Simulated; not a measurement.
Al: the effect of functional

Al:

```xyz
2
Lattice="2.7936 0.0000 0.0000 -1.3968 2.4193 0.0000 0.0000 0.0000 4.8342" Properties=species:S:1:pos:R:3 pbc="T T T"
Al    0.0000    1.6129    1.2085
Al    1.3968    0.8064    3.6256
```

This isn't the form of Al at room conditions, which is fcc.

The cell isn't the ideal one: volume scaled by 0.98.

Alike in all runs:

| Quantity | Value |
| --- | --- |
| Program | unnamed code |
| Task | single point |
| Potentials or basis | all-electron LAPW, scalar-relativistic |
| Basis error allowed | 0.001 eV/atom |
| k mesh | 11 × 11 × 6 |
| Occupations | fermi-dirac, width 0.05 eV |
| Spin | no spin polarisation |

```csv
functional,cutoff,pressure (GPa)
LDA,142 eV (chosen from the basis error),-1.6
PBEsol,141 eV (chosen from the basis error),?
r2SCAN,141 eV (chosen from the basis error),-1.1
```

Q: What does the run with functional PBEsol give?

A: Pressure 0.2 GPa.

Time and hardware: 3 timed runs behind this (inputs of 2 atoms) needed 3.3 to 5.4 s of wall time each, on one thread of Intel Xeon at 2.7 GHz. The hosts were shared, so the times are rough. The program was a development build.
